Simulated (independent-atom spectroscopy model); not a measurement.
## Simulated characterisation of Cd₂TeSe

Density 5.592 g/cm³ (from a DFT-relaxed cell); formula mass 431 g/mol; mass fractions Cd 52.1 %, Te 29.6 %, Se 18.3 %.

**Photon attenuation.** Mixture-rule values, computed from tabulated elemental coefficients (Elam et al. 2002): photoabsorption, coherent and incoherent scattering.

```
hν (keV)  μ/ρ (cm²/g)  half-value layer (mm)  photo (%)  coherent (%)  incoherent (%)
    9.66        128.6                0.00964       98.0           2.0             0.0
    10.1        114.2                 0.0109       97.8           2.1             0.1
      20        25.75                 0.0481       95.3           4.3             0.3
      40        16.68                 0.0743       96.9           2.5             0.7
      50        9.191                  0.135       95.6           3.1             1.2
   59.54        5.744                  0.216       94.2           3.8             2.0
     117       0.9664                   1.28       81.6           7.0            11.4
   122.1       0.8692                   1.43       80.2           7.2            12.6
     150       0.5331                   2.33       72.1           8.1            19.8
     200       0.2917                   4.25       57.5           8.7            33.9
```

**Photoelectron survey.** Peak areas are calculated for a homogeneous solid (computed cross sections, dipole angular factors, TPP-2M paths, tabulated binding energies of the elements, no chemical shifts). The TPP-2M gap parameter is set to 0, which shortens the paths if the solid is an insulator. At this photon energy non-dipole terms are ignored and TPP-2M is extrapolated. Listed are full shells bound by more than 14 eV, with kinetic energy above 150 eV and area above 1 % of the strongest (a doublet is listed only if both partners pass the cuts on binding and kinetic energy, and then whole if its stronger partner passes 1 %); Auger lines and the 2s levels of N, O and F are left out, and shallow levels are bands in real solids.

Conditions: photon energy 5414.7 eV, 54.7° between source and analyser.

```
binding energy (eV)  assignment  relative intensity
               40.4    Te 4d5/2                 1.4
               41.9    Te 4d3/2                 1.0
               63.9       Cd 4p                 8.6
              103.3       Te 4p                 6.5
              109.8       Cd 4s                 4.0
              160.7    Se 3p3/2                 3.4
              166.5    Se 3p1/2                 1.8
              169.4       Te 4s                 2.7
              229.6       Se 3s                 3.6
              405.2    Cd 3d5/2                10.9
              411.9    Cd 3d3/2                 7.7
              573.0    Te 3d5/2                 9.0
              583.4    Te 3d3/2                 6.4
              618.4    Cd 3p3/2                30.2
              652.6    Cd 3p1/2                16.6
              772.0       Cd 3s                18.2
              820.8    Te 3p3/2                19.9
              870.8    Te 3p1/2                10.9
             1006.0       Te 3s                10.8
             1433.9    Se 2p3/2                20.7
             1474.3    Se 2p1/2                11.2
             1652.0       Se 2s                17.2
             3538.0    Cd 2p3/2               100.0
             3727.0    Cd 2p1/2                51.2
             4018.0       Cd 2s                32.7
             4341.0    Te 2p3/2                44.2
             4612.0    Te 2p1/2                19.8
             4939.0       Te 2s                 8.4
```
